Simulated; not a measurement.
# ScGa3 (Pm-3m): further runs, part 2 of 2

## (3) Phonons, PBE

The input, input.yaml:

```yaml
crystal:
  lattice:
    - [4.095, 0.0, 0.0]
    - [0.0, 4.095, 0.0]
    - [0.0, 0.0, 4.095]
  atoms:
    - { symbol: Ga, position: [0.5, 0.5, 0.0] }
    - { symbol: Ga, position: [0.5, 0.0, 0.5] }
    - { symbol: Ga, position: [0.0, 0.5, 0.5] }
    - { symbol: Sc, position: [0.0, 0.0, 0.0] }
hamiltonian:
  xc: pbe
  pseudopotentials: { kind: paw }
kpoints:
  mp_grid: { grid: [5, 5, 5] }
scf:
  occupations: { method: fermi_dirac, width: 0.05 }
phonons:
  method: dfpt
```

Potentials or basis: built-in PAW.

Launch:

```console
$ dft run input.yaml --threads 2 --pin off --max-ram 5632MiB --backend cpu --events-out ev --progress --plain --runs-dir out
```

Log:

```text
Warning: RAYON_NUM_THREADS=2 ignored (pool sized by the plan → 2); use --threads N
zone centre: on kpoints.mp_grid the ground state, and the responses unless they are solved on pairs of k-points, stand on 27 of the mesh's 125 k-points, reduced under 8 symmetry operations, with k and −k counted as one. Each operation leaves every solved displacement unchanged or reverses it
Engine: dft, x86_64-unknown-linux-gnu
Pseudopotentials: kind: paw
Pseudopotential: Ga, paw, valence charge 13, recommended cutoff 420 eV (normal), Ga.paw
Pseudopotential: Sc, paw, valence charge 11, recommended cutoff 420 eV (normal), Sc.paw
Functional definition: PBE
  parameter kappa = 0.804
  parameter beta = 0.06672455060314922
  exchange = pbe_x(kappa = kappa, mu = beta*pi^2/3)
  correlation = pbe_c(beta = beta)
Crystal: 4 atoms, lattice volume = 68.669 Å³
Basis set: ecut = 420 eV, 1357 PW (Γ), exchange–correlation on 60×60×60 points (8 copies of the dense FFT grid, shifted against one another)
Bands: 30, of which v1, the nominal top of the filled ones, is band 25 counted from 1 (24 counted from 0)
Symmetry: 48 space group operations
k-points: 27 of 125 (irreducible under 8 space group operations)
Non-local potential: Ga, projectors of the file, l = 0: 2, l = 1: 2, l = 2: 3, l = 3: 1
Non-local potential: Sc, projectors of the file, l = 0: 3, l = 1: 2, l = 2: 3, l = 3: 1
PAW form: soft (Blöchl's): semilocal exchange-correlation on the pseudo side does not see the compensation charge
PAW one-centre angular grid: Ga, 590 points (default); XC on 64 Gauss nodes
PAW one-centre angular grid: Sc, 590 points (default); XC on 64 Gauss nodes
Initial density: superposition of atomic densities (neutral atoms: chi_scale 0, normalization atom), corrected by the library's trained network
Initial wavefunctions: pseudopotential atomic-orbital guess
Functional: x = pbe(κ = 0.804, μ = 0.2195149727645171), c = pbe(β = 0.06672455060314922)
SCF iter   1: F=—  HF=-13486.870664 eV  |F-HF|=—  |Δ(HF+E_count)|=         —  Δρ=2.00e-3  dr2=4.82e-3  ethr=1.77e-3  ⟨swp⟩=5.9  Hψ=3368  notcnv=0
preconditioner: auto → Resta (q_TF=auto, 2.588 Å⁻¹)  ε∞=4.8  [insulator: Δε(μ)=0.399 eV  Ē_g=15.895 eV  σ=0.050 eV  W_gap=0.86  n_scr=18 (ndim 8)  ℏωp=31.0 eV  f_vac=0.000  D(μ)=1.17/eV (n_scr^D=6)  ε∞_Penn≈4.8]
SCF iter   2: F=—  HF=-13486.869943 eV  |F-HF|=—  |Δ(HF+E_count)|=   7.20e-4  Δρ=1.01e-3  dr2=7.86e-4  ethr=9.64e-6  ⟨swp⟩=1.6  Hψ=1074  notcnv=0  defer=2
SCF iter   3: F=—  HF=-13486.869929 eV  |F-HF|=—  |Δ(HF+E_count)|=   1.41e-5  Δρ=4.31e-4  dr2=1.81e-4  ethr=1.57e-6  ⟨swp⟩=2.4  Hψ=1311  notcnv=0  defer=2
SCF iter   4: F=—  HF=-13486.869923 eV  |F-HF|=—  |Δ(HF+E_count)|=   6.79e-6  Δρ=8.64e-5  dr2=5.67e-6  ethr=3.62e-7  ⟨swp⟩=2.0  Hψ=961  notcnv=0  defer=2
SCF iter   5: F=—  HF=-13486.869925 eV  |F-HF|=—  |Δ(HF+E_count)|=   2.11e-6  Δρ=6.19e-5  dr2=1.45e-6  ethr=1.13e-8  ⟨swp⟩=2.0  Hψ=1364  notcnv=0  defer=2
SCF iter   6: F=—  HF=-13486.869920 eV  |F-HF|=—  |Δ(HF+E_count)|=   4.51e-6  Δρ=1.25e-5  dr2=8.17e-8  ethr=2.90e-9  ⟨swp⟩=2.0  Hψ=1210  notcnv=0  defer=2
SCF iter   7: F=—  HF=-13486.869920 eV  |F-HF|=—  |Δ(HF+E_count)|=   3.70e-9  Δρ=1.63e-6  dr2=2.11e-9  ethr=1.63e-10  ⟨swp⟩=2.0  Hψ=1367  notcnv=0  defer=2
SCF iter   8: F=—  HF=-13486.869920 eV  |F-HF|=—  |Δ(HF+E_count)|=  2.40e-10  Δρ=1.98e-7  dr2=2.50e-11  ethr=4.22e-12  ⟨swp⟩=2.8  Hψ=1449  notcnv=0  defer=2
SCF iter   9: F=-13486.869920 eV  HF=-13486.869920 eV  |F-HF|=1.82e-12  |Δ(HF+E_count)|=  1.09e-11  Δρ=4.75e-8  dr2=1.97e-12  ethr=1.00e-12  ⟨swp⟩=5.6  Hψ=3226  notcnv=0
SCF 1 converged in 9 iterations: F = -13486.869920 eV  dr2 = 1.97e-12
DFPT response loops at Γ: preconditioner auto → Kerker (q_TF=auto, 2.588 Å⁻¹) (partly filled bands, converged f_vac=0.000); β = 1.00, the filter's whole step (`scf.mixing.beta` (0.50) is not read by the response loops under this deck's `scf.mixing.preconditioner`; to damp them name `kerker` or `kerker_dos`, under which they read `scf.mixing.beta`, and type it under 1.00, their step now; both keys bind the ground state too); Broyden in place of MSR1
SCF converged after 9 iterations
Free energy (F): -13486.869920 eV
Harris-Foulkes:  -13486.869920 eV  (|F-HF|=1.82e-12)
Internal energy: -13486.859294 eV  (E = F + TS)
E sigma→0 (E₀):  -13486.864607 eV
Entropy (-TS):   -0.010626 eV (-2.657 meV/atom)
Fermi energy:    11.871122 eV
--- Per-component energies (eV) ---
  E_band       = -168.549257
  E_kinetic    = 611.774076
  E_local      = -5853.481726  (includes V_loc(G=0)·N_el)
  E_nonlocal   = 1351.671189
  E_hartree    = 2684.406649
  E_xc         = -315.100195
  E_vxc        = -307.605822  (∫ρ·V_xc dr)
  E_paw        = -6916.049944  (= ΣΔE_a)
  E_vpaw       = -1339.719929  (= ΣTr[D̂ρ^β])
  E_aug_tail   = -0.000382  (compensation charges beyond the density's cutoff)
  E_ewald      = -5050.078961
  E_smearing   = -0.010626  (= −TS)
  E_closure    = 0.000000  (closes the sum)
  Σ components = -13486.869920   (vs F -13486.869920, Δ=0.00e0)
--- Band table (eV; the first three rows and the last of 27) ---
  k-point 0: bands = ["-37.4611", "-16.1392", "-16.1392", "-16.1392", "-3.2215", "-3.2021", "-3.2021", "-3.2021", "-3.0786", "-3.0786", "-2.9420", "-2.9420", "-2.9420", "-2.8710", "-2.8710", "-2.7663", "-2.7473", "-2.7473", "-2.7473", "0.9544", "8.7166", "8.7166", "9.9355", "9.9355", "9.9355", "13.5905", "13.5905", "13.5905", "14.9483", "15.3698"]
  k-point 1: bands = ["-37.4606", "-16.1503", "-16.1388", "-16.1388", "-3.1924", "-3.1892", "-3.1649", "-3.1649", "-3.0676", "-3.0487", "-2.9509", "-2.9395", "-2.9395", "-2.8937", "-2.8705", "-2.7931", "-2.7931", "-2.7869", "-2.7473", "1.3236", "6.6945", "9.0251", "10.0473", "10.0473", "11.4242", "13.3641", "13.3641", "13.6099", "13.6256", "15.2891"]
  k-point 2: bands = ["-37.4600", "-16.1683", "-16.1382", "-16.1382", "-3.1752", "-3.1220", "-3.0669", "-3.0669", "-3.0431", "-2.9832", "-2.9671", "-2.9529", "-2.9488", "-2.9488", "-2.8918", "-2.8918", "-2.8739", "-2.8331", "-2.7472", "2.3689", "4.4298", "9.9598", "10.2074", "10.2074", "11.5217", "13.0985", "13.3032", "13.3032", "13.6843", "14.9899"]
  k-point 26: bands = ["-37.4580", "-16.1604", "-16.1594", "-16.1594", "-3.1300", "-3.1044", "-3.1009", "-3.1009", "-3.0476", "-3.0476", "-3.0216", "-2.9535", "-2.9227", "-2.9227", "-2.9053", "-2.9053", "-2.7996", "-2.7996", "-2.7689", "4.9144", "6.2785", "6.2785", "8.0389", "9.1614", "9.1614", "9.5607", "14.4032", "14.4032", "14.7285", "15.4316"]
--- Phonons (Γ-DFPT): 3 representative perturbations + reference, on 27 of 125 k-points (Σ response iterations 9) ---
  k mesh reduced under 8 symmetry operations, with k and −k counted as one. Each operation leaves every solved displacement unchanged or reverses it
  ASR residual: 4.431e-5 → 0.000e0 eV/Å²; symmetrization residual: 1.192e-5 eV/Å²
  ASR residual per site (eV/Å²): 4.43e-5 4.43e-5 4.43e-5 2.97e-5
  Γ frequencies (cm⁻¹): 0.00 0.00 0.00 127.46 127.46 127.46 136.63 136.63 136.63 254.25 254.25 254.25
  non-analytic LO–TO correction: not included (Born effective charges unavailable; polar crystals: no LO–TO splitting at Γ)
```

Run time: 6.8 s. Hardware: 2 threads of Intel Xeon 6975P-C (Granite Rapids), shared host; peak memory 0.63 GiB.

What came out:

- Free energy: -13486.8699 eV
- Band gap on the k mesh: none (metal or under the smearing width)
- Highest phonon frequency at Γ: 254 cm⁻¹

Phonon frequencies in cm⁻¹ (negative: imaginary):
| q point | frequencies |
| --- | --- |
| (0.000, 0.000, 0.000) | 0 0 0 127 127 127 137 137 137 254 254 254 |

## (4) Elastic constants, PBE

Edit input.yaml of step 3 so:

```diff
@@ -17,3 +17,7 @@
   occupations: { method: fermi_dirac, width: 0.05 }
-phonons:
-  method: dfpt
+output:
+  forces: true
+  stress: true
+elastic:
+  mode: relaxed_ion
+  stencil: two_point
```

Launch:

```console
$ dft run input.yaml --threads 2 --pin off --max-ram 5632MiB --backend cpu --events-out ev --progress --plain --runs-dir out
```

It took 4.2 s on 2 threads of Intel Xeon 6975P-C (Granite Rapids), shared host; peak memory 0.45 GiB.

The run converged. Its results:

- Free energy: -13486.8699 eV
- Pressure: 1.0 GPa
- Band gap on the k mesh: none (metal or under the smearing width)
- Elastic constants C11, C12, C44: 146, 50, 42 GPa
- Voigt bulk modulus: 82 GPa

Levels at points of the mesh, in eV from the Fermi level:
```csv
k point,band 21,band 22,band 23,band 24,band 25,band 26,band 27,band 28,band 29,band 30
"(0.00, 0.00, 0.00)",-3.15,-3.15,-1.94,-1.94,-1.94,1.72,1.72,1.72,3.08,3.50
```

Elastic tensor in Voigt notation (GPa, in the Cartesian axes of the cell as first typed):
```
146  50  50   0   0   0
 50 146  50   0   0   0
 50  50 146   0   0   0
  0   0   0  42   0   0
  0   0   0   0  42   0
  0   0   0   0   0  42
```

Caveat: elastic constants of metals need much finer meshes, so these are rough.

## (5) Overview

| task | level | atoms under strain | gap on the mesh (eV) | pressure (GPa) |
| --- | --- | --- | --- | --- |
| elastic constants | LDA | relaxed | none | -6.1 |
| phonons | PBE | - | none | - |
| elastic constants | PBE | relaxed | none | 1.0 |

Alike in all rows: potentials or basis built-in PAW; no spin polarisation; cell as given; k mesh 5 × 5 × 5; cutoff (eV) 420; smearing fermi-dirac 0.05 eV.

Every run on the cell as given and a fine mesh finds a metal.

Caveats: elastic constants of metals need much finer meshes, so these are rough (some runs); the cell is more than 3 GPa from zero pressure, which shifts response properties (some runs); the PAW data sets come from PBE, with cores solved anew for the run's functional, which leaves a small shift of forces and pressure (some runs).

Absolute energies hang on the potentials; compare differences alone.
